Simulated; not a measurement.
# TaN: one cell under several functionals

How much do pressure and electronic structure of TaN hang on the functional? The cell is held and solved under LDA, PBEsol, r²SCAN. Some runs scale the volume too.

Program: an electronic-structure code. Level of theory: DFT, scalar-relativistic, functionals as named in each step. These are calculated values, not measurements.

## (1) Starting point

It takes space group P-6m2 (No. 187, hexagonal). Conventional cell: a = 2.938 Å, b = 2.938 Å, c = 2.883 Å, α = 90.00°, β = 90.00°, γ = 120.00°. Ta (site symmetry -6m2) has 6 N at 2.23 Å as nearest neighbours. Around N (site symmetry -6m2) lie 6 Ta at 2.23 Å.

Structure file:

```cif
data_structure
_symmetry_space_group_name_H-M 'P 1'
_symmetry_Int_Tables_number 1
_cell_length_a 2.9380
_cell_length_b 2.9380
_cell_length_c 2.8830
_cell_angle_alpha 90.000
_cell_angle_beta 90.000
_cell_angle_gamma 120.000
_cell_volume 21.55
loop_
_atom_site_label
_atom_site_type_symbol
_atom_site_fract_x
_atom_site_fract_y
_atom_site_fract_z
_atom_site_occupancy
Ta1 Ta 0.33333 0.66667 0.50000 1
N1 N 0.00000 0.00000 0.00000 1
```

Atoms are numbered in the order of the input: Ta1, N2.

## (2) LDA, LAPW

input.yaml

```yaml
crystal:
  lattice:
    - [2.9379988584, 0.0, 0.0]
    - [-1.4689994292, 2.5443816477, 0.0]
    - [0.0, 0.0, 2.883]
  atoms:
    - { symbol: Ta, position: [0.3333333333, 0.6666666667, 0.5] }
    - { symbol: "N", position: [0.0, 0.0, 0.0] }
kpoints:
  mp_grid: { grid: [12, 12, 10] }
  band_path:
    path:
      - [0.0, 0.0, 0.0]
      - [0.5, 0.0, 0.0]
      - [0.3333333333, 0.3333333333, 0.0]
      - [0.0, 0.0, 0.0]
      - [0.0, 0.0, 0.5]
      - [0.5, 0.0, 0.5]
      - [0.3333333333, 0.3333333333, 0.5]
      - [0.0, 0.0, 0.5]
      - [0.5, 0.0, 0.5]
    npoints: 5
scf:
  occupations: { method: fermi_dirac, width: 0.02 }
hamiltonian:
  xc: lda
  pseudopotentials: { kind: all_electron, lapw: { basis_error: 0.00025 } }
output:
  forces: true
  stress: true
  eigenvalues: true
```

The program printed, cut to the lines that bear on the results:

```text
LAPW: plane waves up to 10.337 Å⁻¹, error target 2.5e-4 eV per atom; small_component_spin mean_spin; N in spheres of 0.948 Å, 7 of its electrons in bands, Dirac shells []; Ta in spheres of 1.278 Å, 45 of its electrons in bands, Dirac shells []
[...]
Pseudopotentials: kind: all_electron
Pseudopotential: Ta, LAPW, valence charge 45, Koelling and Harmon's equation, gaussian nucleus
Pseudopotential: N, LAPW, valence charge 7, Koelling and Harmon's equation, gaussian nucleus
Functional definition: SPW92
[...]
Crystal: 2 atoms, lattice volume = 21.552 Å³
Basis set: ecut = 407.0769794898199 eV, 405 PW (Γ), exchange–correlation at level 2
Bands: 32, of which v1, the nominal top of the filled ones, is band 26 counted from 1 (25 counted from 0)
Symmetry: 12 space group operations
Space group: P-6m2 (ITA 187), of the structure as read, at distance tolerance 2.8e-5 Å
k-points: 114 of 1440 (time reversal used)
[...]
SCF iter   1: F=—  HF=-425803.839979 eV  |F-HF|=—  |Δ(HF+E_count)|=         —  Δρ=1.16e-1  dr2=3.28e0  ethr=6.30e-3  ⟨swp⟩=2.0  Hψ=22938  notcnv=0
[...]
the basis was enlarged: its passes take 1.7 MiB over the memory plan, 1 of 1 planned eigensolver slots
[...]
SCF iter   8: F=-425802.449967 eV  HF=-425802.449967 eV  |F-HF|=1.71e-8  |Δ(HF+E_count)|=   1.36e-7  Δρ=7.05e-6  dr2=1.17e-8  ethr=6.02e-10  ⟨swp⟩=2.4  Hψ=10885  notcnv=0
[...]
NSCF: frozen V_eff on 41 k-points
SCF converged after 8 iterations
Free energy (F): -425802.449967 eV
[...]
E sigma→0 (E₀):  -425802.449917 eV
Entropy (-TS):   -0.000101 eV (-0.050 meV/atom)
Fermi energy:    25.158997 eV
[...]
--- Forces (eV/Å), atoms counted from 1 ---
  atom   1  Ta    -0.00000000     0.00000000     0.00000000
  atom   2  N      0.00000000     0.00000000     0.00000000
[...]
--- Stress (GPa, compression-positive) ---
      -10.977851       0.000000       0.000000
        0.000000     -10.977851       0.000000
        0.000000       0.000000     -12.569909
  P = ⅓ Tr σ = -11.5085 GPa (-115.085 kbar)
--- Band table (eV; the first three rows and the last of 114) ---
[...]
```

Wall time 56 s (1 thread, shared host).

In short: pressure -11.51 GPa; no gap.

## (3) LDA, PAW

input.yaml, as its differences from that of step 2:

```diff
@@ -26,3 +26,3 @@
   xc: lda
-  pseudopotentials: { kind: all_electron, lapw: { basis_error: 0.00025 } }
+  pseudopotentials: { kind: paw }
 output:
@@ -31 +31,2 @@
   eigenvalues: true
+  efg: { contact_densities: true }
```

The program printed, cut to the lines that bear on the results:

```text
Ta: output.efg is read without spin–orbit coupling, which moves field gradients at and beside such atoms by some per cent and up to a factor of two; PAW files take it under magnetization.noncollinear and magnetization.spin_orbit
[...]
Pseudopotentials: kind: paw
Pseudopotential: Ta, paw, valence charge 13, recommended cutoff 420 eV (normal)
Pseudopotential: N, paw, valence charge 5, recommended cutoff 420 eV (normal)
[... 1 set-up line as earlier in the session ...]
[...]
Crystal: 2 atoms, lattice volume = 21.552 Å³
Basis set: ecut = 420 eV, 405 PW (Γ)
Bands: 13, of which v1, the nominal top of the filled ones, is band 9 counted from 1 (8 counted from 0)
[... 2 set-up lines as earlier in the session ...]
k-points: 114 of 1440 (time reversal used)
[...]
--- Forces (eV/Å), atoms counted from 1 ---
  atom   1  Ta     0.00000000     0.00000000     0.00000000
  atom   2  N     -0.00000000     0.00000000     0.00000000
[...]
--- Stress (GPa, compression-positive) ---
      -11.049290       0.000000       0.000000
        0.000000     -11.049290       0.000000
        0.000000       0.000000     -12.619383
  P = ⅓ Tr σ = -11.5727 GPa (-115.727 kbar)
--- PAW observables at the nuclei: V_zz in 10²¹ V/m², potentials from the cell's mean, atoms counted from 1 ---
  atom   1  Ta V_zz =    +5.085620   η = 0.0000   by run symmetry: allowed
            electrostatic potential = -14501.243698 V   contact ρ = 8123651.611829 e/Å³
  atom   2  N  V_zz =    +0.058952   η = 0.0000   by run symmetry: allowed
            electrostatic potential = -529.173250 V   contact ρ = 1390.372019 e/Å³
--- Band table (eV; the first three rows and the last of 114) ---
  k-point 0: bands = ["-48.5303", "-14.8742", "-14.6119", "-14.6119", "2.3159", "15.3072", "15.3072", "15.6695", "16.9620", "22.1754", "23.4236", "23.4236", "23.7962"]
[...]
```

Wall time 4.8 s (1 thread, shared host).

Result: pressure -11.57 GPa; no gap; Vzz Ta1 5.09 (η = 0.00), N2 0.06 (η = 0.00) (10²¹ V/m²).

## (4) PBEsol, LAPW

input.yaml, as its differences from that of step 3:

```diff
@@ -25,4 +25,4 @@
 hamiltonian:
-  xc: lda
-  pseudopotentials: { kind: paw }
+  xc: pbesol
+  pseudopotentials: { kind: all_electron, lapw: { basis_error: 0.00025 } }
 output:
@@ -31,2 +31 @@
   eigenvalues: true
-  efg: { contact_densities: true }
```

The program printed, cut to the lines that bear on the results:

```text
LAPW: plane waves up to 10.337 Å⁻¹, error target 2.5e-4 eV per atom; small_component_spin mean_spin; N in spheres of 0.948 Å, 7 of its electrons in bands, Dirac shells []; Ta in spheres of 1.278 Å, 45 of its electrons in bands, Dirac shells []
[...]
[... 3 set-up lines as earlier in the session ...]
Functional definition: PBEsol
[...]
Crystal: 2 atoms, lattice volume = 21.552 Å³
Basis set: ecut = 407.0802863959365 eV, 405 PW (Γ), exchange–correlation at level 2
Bands: 32, of which v1, the nominal top of the filled ones, is band 26 counted from 1 (25 counted from 0)
[... 2 set-up lines as earlier in the session ...]
[...]
the basis was enlarged: its passes take 2.6 MiB over the memory plan, 1 of 1 planned eigensolver slots
[...]
SCF iter   8: F=-425930.644078 eV  HF=-425930.644078 eV  |F-HF|=8.32e-9  |Δ(HF+E_count)|=   1.91e-8  Δρ=6.20e-6  dr2=6.98e-9  ethr=5.48e-10  ⟨swp⟩=2.6  Hψ=10918  notcnv=0
[...]
NSCF: frozen V_eff on 41 k-points
SCF converged after 8 iterations
Free energy (F): -425930.644078 eV
[...]
E sigma→0 (E₀):  -425930.644028 eV
Entropy (-TS):   -0.000100 eV (-0.050 meV/atom)
Fermi energy:    25.384916 eV
[...]
--- Forces (eV/Å), atoms counted from 1 ---
  atom   1  Ta    -0.00000000     0.00000000     0.00000000
  atom   2  N      0.00000000     0.00000000     0.00000000
[...]
--- Stress (GPa, compression-positive) ---
       -4.684130       0.000000       0.000000
        0.000000      -4.684130       0.000000
        0.000000       0.000000      -4.985551
  P = ⅓ Tr σ = -4.7846 GPa (-47.846 kbar)
--- Band table (eV; the first three rows and the last of 114) ---
[...]
```

Run time: 56 s. Hardware: 1 thread, shared host.

Read from it: pressure -4.78 GPa; no gap.

## (5) PBEsol, PAW

input.yaml, as its differences from that of step 4:

```diff
@@ -26,3 +26,3 @@
   xc: pbesol
-  pseudopotentials: { kind: all_electron, lapw: { basis_error: 0.00025 } }
+  pseudopotentials: { kind: paw }
 output:
@@ -31 +31,2 @@
   eigenvalues: true
+  efg: { contact_densities: true }
```

The program printed, cut to the lines that bear on the results:

```text
Ta: output.efg is read without spin–orbit coupling, which moves field gradients at and beside such atoms by some per cent and up to a factor of two; PAW files take it under magnetization.noncollinear and magnetization.spin_orbit
[...]
[... 4 set-up lines as earlier in the session ...]
[...]
Crystal: 2 atoms, lattice volume = 21.552 Å³
Basis set: ecut = 420 eV, 405 PW (Γ), exchange–correlation on 40×40×40 points (8 copies of the dense FFT grid, shifted against one another)
Bands: 13, of which v1, the nominal top of the filled ones, is band 9 counted from 1 (8 counted from 0)
[... 2 set-up lines as earlier in the session ...]
[...]
--- Forces (eV/Å), atoms counted from 1 ---
  atom   1  Ta    -0.00000000     0.00000000     0.00000000
  atom   2  N      0.00000000     0.00000000     0.00000000
[...]
--- Stress (GPa, compression-positive) ---
       -4.774982       0.000000       0.000000
        0.000000      -4.774982       0.000000
        0.000000       0.000000      -5.072813
  P = ⅓ Tr σ = -4.8743 GPa (-48.743 kbar)
--- PAW observables at the nuclei: V_zz in 10²¹ V/m², potentials from the cell's mean, atoms counted from 1 ---
  atom   1  Ta V_zz =    +5.185221   η = 0.0000   by run symmetry: allowed
            electrostatic potential = -14501.142196 V   contact ρ = 8144140.473164 e/Å³
  atom   2  N  V_zz =    +0.082259   η = 0.0000   by run symmetry: allowed
            electrostatic potential = -528.938852 V   contact ρ = 1403.971356 e/Å³
--- Band table (eV; the first three rows and the last of 114) ---
  k-point 0: bands = ["-48.3061", "-14.6560", "-14.3929", "-14.3929", "2.3613", "15.5076", "15.5076", "15.8581", "17.1563", "22.2752", "23.6645", "23.6645", "24.0655"]
[...]
```

Run time: 4.9 s. Hardware: 1 thread, shared host.

In short: pressure -4.87 GPa; no gap; Vzz Ta1 5.19 (η = 0.00), N2 0.08 (η = 0.00) (10²¹ V/m²).

## (6) PBEsol, LAPW, volume × 1.04

input.yaml

```yaml
crystal:
  lattice:
    - [2.9766611718, 0.0, 0.0]
    - [-1.4883305859, 2.5778641933, 0.0]
    - [0.0, 0.0, 2.9209385612]
  atoms:
    - { symbol: Ta, position: [0.3333333333, 0.6666666667, 0.5] }
    - { symbol: "N", position: [0.0, 0.0, 0.0] }
kpoints:
  mp_grid: { grid: [12, 12, 10] }
scf:
  occupations: { method: fermi_dirac, width: 0.02 }
hamiltonian:
  xc: pbesol
  pseudopotentials: { kind: all_electron, lapw: { basis_error: 0.00025 } }
output:
  forces: true
  stress: true
  eigenvalues: true
```

The program printed, cut to the lines that bear on the results:

```text
LAPW: plane waves up to 10.186 Å⁻¹, error target 2.5e-4 eV per atom; small_component_spin mean_spin; N in spheres of 0.962 Å, 7 of its electrons in bands, Dirac shells []; Ta in spheres of 1.293 Å, 43 of its electrons in bands, Dirac shells []
[...]
[... 1 set-up line as earlier in the session ...]
Pseudopotential: Ta, LAPW, valence charge 43, Koelling and Harmon's equation, gaussian nucleus
[... 2 set-up lines as earlier in the session ...]
[...]
Crystal: 2 atoms, lattice volume = 22.414 Å³
Basis set: ecut = 395.32736344799883 eV, 405 PW (Γ), exchange–correlation at level 2
Bands: 30, of which v1, the nominal top of the filled ones, is band 25 counted from 1 (24 counted from 0)
[... 2 set-up lines as earlier in the session ...]
[...]
the basis was enlarged: its passes take 3.2 MiB over the memory plan, 1 of 1 planned eigensolver slots
[...]
SCF iter   8: F=-425930.584306 eV  HF=-425930.584306 eV  |F-HF|=1.85e-8  |Δ(HF+E_count)|=   4.95e-9  Δρ=7.60e-6  dr2=1.33e-8  ethr=6.66e-10  ⟨swp⟩=2.5  Hψ=10348  notcnv=0
[...]
SCF converged after 8 iterations
Free energy (F): -425930.584306 eV
[...]
E sigma→0 (E₀):  -425930.584256 eV
Entropy (-TS):   -0.000102 eV (-0.051 meV/atom)
Fermi energy:    24.321572 eV
[...]
--- Forces (eV/Å), atoms counted from 1 ---
  atom   1  Ta    -0.00000000     0.00000000     0.00000000
  atom   2  N      0.00000000     0.00000000     0.00000000
[...]
--- Stress (GPa, compression-positive) ---
      -16.421368       0.000000       0.000000
        0.000000     -16.421368       0.000000
        0.000000       0.000000     -18.135575
  P = ⅓ Tr σ = -16.9928 GPa (-169.928 kbar)
--- Band table (eV; the first three rows and the last of 114) ---
[...]
```

Run time: 51 s. Hardware: 1 thread, shared host.

In short: pressure -16.99 GPa; no gap.

## (7) PBEsol, PAW, volume × 1.04

input.yaml, as its differences from that of step 6:

```diff
@@ -14,3 +14,3 @@
   xc: pbesol
-  pseudopotentials: { kind: all_electron, lapw: { basis_error: 0.00025 } }
+  pseudopotentials: { kind: paw }
 output:
@@ -19 +19,2 @@
   eigenvalues: true
+  efg: { contact_densities: true }
```

The program printed, cut to the lines that bear on the results:

```text
Ta: output.efg is read without spin–orbit coupling, which moves field gradients at and beside such atoms by some per cent and up to a factor of two; PAW files take it under magnetization.noncollinear and magnetization.spin_orbit
[...]
[... 4 set-up lines as earlier in the session ...]
[...]
Crystal: 2 atoms, lattice volume = 22.414 Å³
Basis set: ecut = 420 eV, 405 PW (Γ), exchange–correlation on 40×40×40 points (8 copies of the dense FFT grid, shifted against one another)
Bands: 13, of which v1, the nominal top of the filled ones, is band 9 counted from 1 (8 counted from 0)
[... 2 set-up lines as earlier in the session ...]
[...]
--- Forces (eV/Å), atoms counted from 1 ---
  atom   1  Ta     0.00000000     0.00000000     0.00000000
  atom   2  N      0.00000000     0.00000000     0.00000000
[...]
--- Stress (GPa, compression-positive) ---
      -16.607289       0.000000       0.000000
       -0.000000     -16.607289       0.000000
        0.000000       0.000000     -18.343746
  P = ⅓ Tr σ = -17.1861 GPa (-171.861 kbar)
--- PAW observables at the nuclei: V_zz in 10²¹ V/m², potentials from the cell's mean, atoms counted from 1 ---
  atom   1  Ta V_zz =    +5.690284   η = 0.0000   by run symmetry: allowed
            electrostatic potential = -14499.817168 V   contact ρ = 8144133.852038 e/Å³
  atom   2  N  V_zz =    +0.138846   η = 0.0000   by run symmetry: allowed
            electrostatic potential = -527.821940 V   contact ρ = 1404.153610 e/Å³
--- Band table (eV; the first three rows and the last of 114) ---
  k-point 0: bands = ["-49.2776", "-15.6283", "-15.3836", "-15.3836", "1.7942", "14.8182", "14.8182", "15.1739", "16.3464", "21.1242", "22.6279", "22.6279", "22.9836"]
[...]
```

Wall time 3.9 s (1 thread, shared host).

Read from it: pressure -17.19 GPa; no gap; Vzz Ta1 5.69 (η = 0.00), N2 0.14 (η = 0.00) (10²¹ V/m²).

## (8) r²SCAN, LAPW

input.yaml

```yaml
crystal:
  lattice:
    - [2.9379988584, 0.0, 0.0]
    - [-1.4689994292, 2.5443816477, 0.0]
    - [0.0, 0.0, 2.883]
  atoms:
    - { symbol: Ta, position: [0.3333333333, 0.6666666667, 0.5] }
    - { symbol: "N", position: [0.0, 0.0, 0.0] }
kpoints:
  mp_grid: { grid: [12, 12, 10] }
  band_path:
    path:
      - [0.0, 0.0, 0.0]
      - [0.5, 0.0, 0.0]
      - [0.3333333333, 0.3333333333, 0.0]
      - [0.0, 0.0, 0.0]
      - [0.0, 0.0, 0.5]
      - [0.5, 0.0, 0.5]
      - [0.3333333333, 0.3333333333, 0.5]
      - [0.0, 0.0, 0.5]
      - [0.5, 0.0, 0.5]
    npoints: 5
scf:
  occupations: { method: fermi_dirac, width: 0.02 }
hamiltonian:
  xc: r2scan
  pseudopotentials: { kind: all_electron, lapw: { basis_error: 0.00025 } }
output:
  forces: true
  stress: true
  eigenvalues: true
```

The program printed, cut to the lines that bear on the results:

```text
LAPW: plane waves up to 10.339 Å⁻¹, error target 2.5e-4 eV per atom; small_component_spin mean_spin; N in spheres of 0.948 Å, 7 of its electrons in bands, Dirac shells []; Ta in spheres of 1.278 Å, 45 of its electrons in bands, Dirac shells []
[...]
[... 3 set-up lines as earlier in the session ...]
Functional definition: r2SCAN
[...]
Crystal: 2 atoms, lattice volume = 21.552 Å³
Basis set: ecut = 407.2662933318276 eV, 405 PW (Γ), exchange–correlation at level 3
Bands: 32, of which v1, the nominal top of the filled ones, is band 26 counted from 1 (25 counted from 0)
[... 2 set-up lines as earlier in the session ...]
[...]
the basis was enlarged: its passes take 15.9 MiB over the memory plan, 1 of 1 planned eigensolver slots
[...]
SCF iter   9: F=-426109.234113 eV  HF=-426109.234113 eV  |F-HF|=1.16e-9  |Δ(HF+E_count)|=   4.78e-8  Δρ=1.64e-6  dr2=5.33e-10  dr2_τ=1.93e-9  ethr=2.68e-10  ⟨swp⟩=3.0  Hψ=11319  notcnv=0
[...]
NSCF: frozen V_eff on 41 k-points
SCF converged after 9 iterations
Free energy (F): -426109.234113 eV
[...]
E sigma→0 (E₀):  -426109.234073 eV
Entropy (-TS):   -0.000081 eV (-0.040 meV/atom)
Fermi energy:    25.468637 eV
[...]
--- Forces (eV/Å), atoms counted from 1 ---
  atom   1  Ta    -0.00000000     0.00000000     0.00000000
  atom   2  N      0.00000000     0.00000000     0.00000000
[...]
--- Stress (GPa, compression-positive) ---
       -0.354054       0.000000       0.000000
        0.000000      -0.354054       0.000000
        0.000000       0.000000       0.270677
  P = ⅓ Tr σ = -0.1458 GPa (-1.458 kbar)
--- Band table (eV; the first three rows and the last of 114) ---
[...]
```

It took 70 s on 1 thread, shared host.

Result: pressure -0.15 GPa; no gap.

## (9) r²SCAN, PAW

input.yaml, as its differences from that of step 8:

```diff
@@ -26,3 +26,3 @@
   xc: r2scan
-  pseudopotentials: { kind: all_electron, lapw: { basis_error: 0.00025 } }
+  pseudopotentials: { kind: paw }
 output:
@@ -31 +31,2 @@
   eigenvalues: true
+  efg: { contact_densities: true }
```

The program printed, cut to the lines that bear on the results:

```text
Ta: output.efg is read without spin–orbit coupling, which moves field gradients at and beside such atoms by some per cent and up to a factor of two; PAW files take it under magnetization.noncollinear and magnetization.spin_orbit
[...]
[... 1 set-up line as earlier in the session ...]
Pseudopotential: Ta, paw, valence charge 13, recommended cutoff 500 eV (meta_gga)
Pseudopotential: N, paw, valence charge 5, recommended cutoff 500 eV (meta_gga)
[... 1 set-up line as earlier in the session ...]
[...]
Crystal: 2 atoms, lattice volume = 21.552 Å³
Basis set: ecut = 500 eV, 551 PW (Γ), exchange–correlation on 96×96×96 points (64 copies of the dense FFT grid, shifted against one another)
Bands: 13, of which v1, the nominal top of the filled ones, is band 9 counted from 1 (8 counted from 0)
[... 2 set-up lines as earlier in the session ...]
[...]
--- Forces (eV/Å), atoms counted from 1 ---
  atom   1  Ta    -0.00000000     0.00000000     0.00000000
  atom   2  N      0.00000000     0.00000000     0.00000000
[...]
--- Stress (GPa, compression-positive) ---
       -0.461452       0.000000       0.000000
        0.000000      -0.461452       0.000000
        0.000000       0.000000       0.192046
  P = ⅓ Tr σ = -0.2436 GPa (-2.436 kbar)
--- PAW observables at the nuclei: V_zz in 10²¹ V/m², potentials from the cell's mean, atoms counted from 1 ---
  atom   1  Ta V_zz =    +4.270524   η = 0.0000   by run symmetry: allowed
            electrostatic potential = -14501.073000 V   contact ρ = 8150668.617427 e/Å³
  atom   2  N  V_zz =    +0.089633   η = 0.0000   by run symmetry: allowed
            electrostatic potential = -529.345603 V   contact ρ = 1410.644263 e/Å³
--- Band table (eV; the first three rows and the last of 114) ---
  k-point 0: bands = ["-50.1990", "-15.8671", "-15.6077", "-15.6077", "1.4273", "15.3816", "15.3816", "15.8232", "17.0497", "22.6668", "23.9453", "23.9453", "24.4581"]
[...]
```

It took 9.8 s on 1 thread, shared host.

Result: pressure -0.24 GPa; no gap; Vzz Ta1 4.27 (η = 0.00), N2 0.09 (η = 0.00) (10²¹ V/m²).

## (10) Functionals side by side

| run | pressure (GPa) | Vzz Ta1 (10²¹ V/m²) | Vzz N2 (10²¹ V/m²) | SCF cycles, all passes |
| --- | --- | --- | --- | --- |
| LDA, LAPW | -11.51 | – | – | 8 |
| LDA, PAW | -11.57 | 5.09 | 0.06 | 6 |
| PBEsol, LAPW | -4.78 | – | – | 8 |
| PBEsol, PAW | -4.87 | 5.19 | 0.08 | 6 |
| PBEsol, LAPW, volume × 1.04 | -16.99 | – | – | 8 |
| PBEsol, PAW, volume × 1.04 | -17.19 | 5.69 | 0.14 | 6 |
| r²SCAN, LAPW | -0.15 | – | – | 9 |
| r²SCAN, PAW | -0.24 | 4.27 | 0.09 | 7 |

## (11) Results

| quantity | value |
| --- | --- |
| pressure, LDA (LAPW) | -11.51 GPa |
| pressure, PBEsol (LAPW) | -4.78 GPa |
| pressure, r²SCAN (LAPW) | -0.15 GPa |
| pressure, PBEsol, LAPW, volume × 1.04 | -16.99 GPa |

In words: At the same cell the pressure rises in the order LDA (-11.5 GPa) < PBEsol (-4.8 GPa) < r²SCAN (-0.1 GPa) (LAPW): the lower it is, the smaller the cell that the functional wants. A straight line through the two PBEsol volumes puts zero pressure near 10.61 Å³/atom. Over the pairs set side by side here (LDA, PBEsol, PBEsol, r²SCAN), PAW stays within 0.19 GPa of LAPW. Spin-orbit coupling is left out, though the cell holds Ta; in elements this heavy it can shift bands and gaps by tenths of an eV.
